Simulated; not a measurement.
**Calculated gradients around a point defect for AlH3 with iodine replacing H**

Defect: iodine replacing H, neutral cell, 48 atoms; a supercell of AlH3 (space group Pnnm) built from a COD entry, with the ions relaxed around the defect (PBE).

```cif
data_Al12H35I
_symmetry_space_group_name_H-M 'C2/m'
_symmetry_Int_Tables_number 12
_cell_length_a 10.7612
_cell_length_b 11.5502
_cell_length_c 9.1134
_cell_angle_alpha 90.000
_cell_angle_beta 126.186
_cell_angle_gamma 90.000
loop_
_atom_site_label
_atom_site_type_symbol
_atom_site_symmetry_multiplicity
_atom_site_Wyckoff_symbol
_atom_site_fract_x
_atom_site_fract_y
_atom_site_fract_z
Al1 Al 4 i 0.2328 0.5000 0.0144
Al3 Al 4 f 0.7500 0.7500 0.5000
Al5 Al 8 j 0.3068 0.2626 0.9070
Al9 Al 4 i 0.8717 0.5000 0.6556
Al10 Al 4 i 0.9182 0.0000 0.5964
I I 2 d 0.0000 0.5000 0.5000
H14 H 2 c 0.5000 0.5000 0.5000
H15 H 4 g 0.5000 0.2741 0.0000
H17 H 8 j 0.3088 0.1120 0.8940
H18 H 8 j 0.7824 0.0919 0.9113
H21 H 8 j 0.8792 0.6481 0.6444
H22 H 8 j 0.9049 0.1556 0.5793
H33 H 8 j 0.6284 0.2534 0.8650
H37 H 4 i 0.7217 0.5000 0.6540
H38 H 4 i 0.7714 0.0000 0.5999
H41 H 8 j 0.2428 0.2834 0.6856
H45 H 4 i 0.0323 0.5000 0.8651
H46 H 4 i 0.0751 0.0000 0.8084
```

One atom of each set is listed; the run and its k-mesh use a cell of 48 atoms with edges of 9.35, 7.89, 9.11 Å.

The numbers come from a DFT calculation (PBE, plane waves and PAW, scalar-relativistic, 420 eV cutoff, Γ-centred 3×3×3 k-points, Fermi–Dirac smearing 0.01 eV).

V_zz is the principal component of the electric field gradient with the largest magnitude, η = (V_xx − V_yy)/V_zz and C_Q = eQV_zz/h.

Moments used: Q(127I) = -688.2 mb; Q(2H) = 2.858 mb; Q(27Al) = 146.6 mb.

The last gradient column comes from a run on the pure host: its own cell of 24 atoms at the same lattice, PBE, 5×4×5 k-points, ions relaxed with PBE. Small differences can come from the two k-meshes.

(1) What gradients do the nuclei at and around the defect feel?

Answers

(1) The run is not spin-polarised.

```tsv
site	atoms alike	distance (Å)	V_zz (10²¹ V/m²)	η	C_Q (MHz)	V_zz (η) in the pure host
I	1	0.00	42.1	0.06	-701	H 1.70 (0.00)
H38	2	2.49	0.82	0.62	0.057	-0.61 (0.80)
Al9	2	2.50	-2.24	0.66	-7.93	-0.75 (0.70)
H21	4	2.89	1.21	0.22	0.084	1.17 (0.23)
H45	2	3.13	1.47	0.10	0.101	1.48 (0.02)
H41	4	3.27	1.24	0.08	0.086	1.48 (0.02)
H18	4	3.31	1.29	0.19	0.089	1.17 (0.23)
Al1	2	3.79	1.51	0.11	5.36	0.95 (0.06)
Al3	2	3.95	1.52	0.40	5.38	0.95 (0.06)
H37	2	3.99	0.79	0.80	0.055	-0.61 (0.80)
H33	4	4.01	-0.59	0.83	-0.041	-0.61 (0.80)
Al10	2	4.04	-3.62	0.34	-12.8	-0.75 (0.70)
Al5	4	4.21	-0.59	0.96	-2.10	-0.75 (0.70)
H14	1	5.38	2.47	0.01	0.171	1.70 (0.00)
```

The nearest sites are listed, then the nearest (where missing) and the farthest of each element: 14 of 18 sites, with |V_zz| up to 1.62 on the others.

Against the pure host, among the host's own atoms, the gradient tensor moves most on Al10 at 4.04 Å, by 2.91 along its most changed direction (V_zz from -0.75 to -3.62); on H14, the farthest listed (5.38 Å), it moves by 0.82. On H38 and H37 the largest value lies along another axis than in the host, so the two V_zz can't be compared directly.

The impurity has 2 Al at 2.50 Å, angle 180°.

The defect repeats with the cell of 48 atoms, so it feels its images. Al3 and H14 lie about as near to a second image as to the first, so V_zz and η there (zeros too) aren't those beside a lone defect. The relaxation keeps the site symmetry 2/m of the start, so the impurity can't leave its site, and an angle of 180° at it is imposed, not found; a start off the site could end lower. Without spin–orbit coupling the gradients at and beside I can be off by some per cent, at some sites by more. Where η is near 1 the sign of V_zz means little.

Run times: of two timed runs behind this (inputs of 24 to 48 atoms), the shorter needed 29 s of wall time and the longer 3.3 min, on 1 to 4 threads of Arm Neoverse N1 or Arm Neoverse V2. Launch command of the longer: `dft run input.yaml --threads 1 --pin off --max-ram 3072MiB --backend cpu --events-out ev --progress --plain --runs-dir out`. The machines were shared, so the times are rough. The program was a development build.
